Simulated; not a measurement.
## Te3Pt2: start and end of a relaxation

A trial structure of Te3Pt2 was built thus: random cell by space group and Wyckoff sites (I4/mmm, No. 139). Its size is a rough estimate.

start.cif

```cif
data_structure
_symmetry_space_group_name_H-M 'P 1'
_symmetry_Int_Tables_number 1
_cell_length_a 5.9223
_cell_length_b 5.9223
_cell_length_c 5.9223
_cell_angle_alpha 108.979
_cell_angle_beta 108.979
_cell_angle_gamma 110.460
_cell_volume 159.87
loop_
_atom_site_label
_atom_site_type_symbol
_atom_site_fract_x
_atom_site_fract_y
_atom_site_fract_z
_atom_site_occupancy
Te1 Te 0.75000 0.25000 0.50000 1
Te2 Te 0.25000 0.75000 0.50000 1
Te3 Te 0.00000 0.00000 0.00000 1
Pt1 Pt 0.70554 0.70554 0.00000 1
Pt2 Pt 0.29446 0.29446 0.00000 1
```

Theory: DFT PBE, scalar-relativistic, plane waves, PAW. Cutoff 420 eV, Gaussian smearing, Γ-centred meshes. Cell and atoms relax first on a coarse mesh and then on a finer one. In between, the cell is made exact in the group found at 0.06 Å. In metals the finer mesh still leaves noise of several meV/atom or more. The steps can't lower the symmetry of their start. No spin polarisation.

end.cif

```cif
data_structure
_symmetry_space_group_name_H-M 'P 1'
_symmetry_Int_Tables_number 1
_cell_length_a 5.6826
_cell_length_b 5.6826
_cell_length_c 5.6826
_cell_angle_alpha 124.375
_cell_angle_beta 124.375
_cell_angle_gamma 82.575
_cell_volume 120.07
loop_
_atom_site_label
_atom_site_type_symbol
_atom_site_fract_x
_atom_site_fract_y
_atom_site_fract_z
_atom_site_occupancy
Te1 Te 0.75000 0.25000 0.50000 1
Te2 Te 0.25000 0.75000 0.50000 1
Te3 Te 0.00000 0.00000 0.00000 1
Pt1 Pt 0.65941 0.65941 0.00000 1
Pt2 Pt 0.34059 0.34059 0.00000 1
```

The symmetry stays I4/mmm (No. 139). The volume per atom shrinks by 24.9 %, from 32.0 to 24.0 Å³. The shortest distance goes from 1.99 Å (Te–Pt) to 2.72 Å (Pt–Pt). The ratio c/a of the conventional cell changes by a factor of 1.64. The energy falls by about 1.9 eV/atom (the start's value is from the coarse mesh).

```
Volume per atom                             : 24.01 Å³
Density                                     : 10.69 g/cm³
Formation energy                            : +0.09 eV/atom
Gap on the 10×10×10 mesh of the 5-atom cell : 0 eV (a metal)
```

Formation energies are uncorrected and refer to the elements' standard structures at the same level. It can't be a ground state, since the elements alone are lower.

The last run used Gaussian smearing of 0.10 eV. These runs have no spin–orbit coupling, which can matter for Pt and Te. The reference form of Te is held partly by dispersion forces, which this level lacks. A structure relaxed within its symmetry needn't be a true minimum. In all, the 4 runs took 15 min on 1 thread of Intel(R) Xeon(R) Processor @ 2.50GHz (Skylake/Cascade Lake) (shared host). Another cell of Te3Pt2 relaxed alike, in R-3m (a cell as deposited in COD), lies 0.47 eV/atom lower, so this cell isn't the stable form at this level.
